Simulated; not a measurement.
# LiF (Fm-3m): zero-pressure volume and bulk modulus with LDA

An exercise on one series of results from a longer session: the logs are not shown, and one member is left open.

Program: an electronic-structure code. Level of theory: DFT LDA, scalar-relativistic, plane waves, PAW. These are calculated values, not measurements.

## The system as given

It takes space group Fm-3m (No. 225, cubic). The conventional cell has a = 4.028 Å, b = 4.028 Å, c = 4.028 Å, α = 90.00°, β = 90.00°, γ = 90.00°. Li (site symmetry m-3m) has 6 F at 2.01 Å in its first shell of neighbours. F (site symmetry m-3m) is surrounded by 6 Li at 2.01 Å.

As a file:

```cif
data_structure
_symmetry_space_group_name_H-M 'P 1'
_symmetry_Int_Tables_number 1
_cell_length_a 2.8482
_cell_length_b 2.8482
_cell_length_c 2.8482
_cell_angle_alpha 60.000
_cell_angle_beta 60.000
_cell_angle_gamma 60.000
_cell_volume 16.34
loop_
_atom_site_label
_atom_site_type_symbol
_atom_site_fract_x
_atom_site_fract_y
_atom_site_fract_z
_atom_site_occupancy
Li1 Li 0.00000 0.00000 0.00000 1
F1 F 0.50000 0.50000 0.50000 1
```

An earlier run on this cell at PBE gave 2.12 GPa at 8.169 Å³/atom (10×10×10 mesh), gap on the mesh 9.09 eV.

Set-up of the first run:

Input file input.yaml:

```yaml
crystal:
  lattice:
    - [0.0, 2.0140017468, 2.0140017468]
    - [2.0140017468, 0.0, 2.0140017468]
    - [2.0140017468, 2.0140017468, 0.0]
  atoms:
    - { symbol: Li, position: [0.0, 0.0, 0.0] }
    - { symbol: F, position: [0.5, 0.5, 0.5] }
basis:
  ecutwfc: 420
  ecutrho_ratio: 4
kpoints:
  mp_grid: { grid: [10, 10, 10] }
hamiltonian:
  xc: lda
scf:
  occupations: { method: gaussian, width: 0.05 }
output:
  forces: true
  stress: true
  eigenvalues: true
```

Launch:

```console
dft run input.yaml --threads 4 --pin off --max-ram 8192MiB --backend cpu --events-out ev --progress --plain --runs-dir out
```

Steps of the session up to this table: At the given cell; Stepping to 7.817 Å³/atom; Stepping to 7.466 Å³/atom; Volume × 0.98 of the new zero; Volume × 1.02 of the new zero; Volume × 0.96 of the new zero; Volume × 1.04 of the new zero.

One of the session's tables, all rows but one given; the rest of the session is left out.

It belongs to the step «Energy and pressure against volume». 

```
volume (Å³/atom)  energy (meV/atom)  pressure (GPa)
           7.167               3.44            3.86
           7.316                  ?               ?
           7.466               0.00            0.00
           7.615               0.75           -1.65
           7.764               2.97           -3.14
```

Estimate the missing values for volume (Å³/atom) = 7.316.

Worked estimate for «energy (meV/atom)». A straight line through the neighbours (7.167, 3.44) and (7.466, 0.00) gives 3.44 + (0.00 − 3.44) × (7.316 − 7.167) / (7.466 − 7.167) = 1.73; a parabola fitted to 3 rows on both sides gives 0.90.

The run gave: energy (meV/atom): 0.84; pressure (GPa): 1.83. In «energy (meV/atom)» the line misses by +0.89 and the parabola by +0.06.

Wall-clock times with 2 atoms in the input, where recorded: LDA single point (7 runs), 0.31 to 0.32 s each; PBE single point, 0.85 s. They ran on 4 threads of Arm Neoverse V1. Each time covers all that its run computed. The hosts were shared, and the program was a development build.
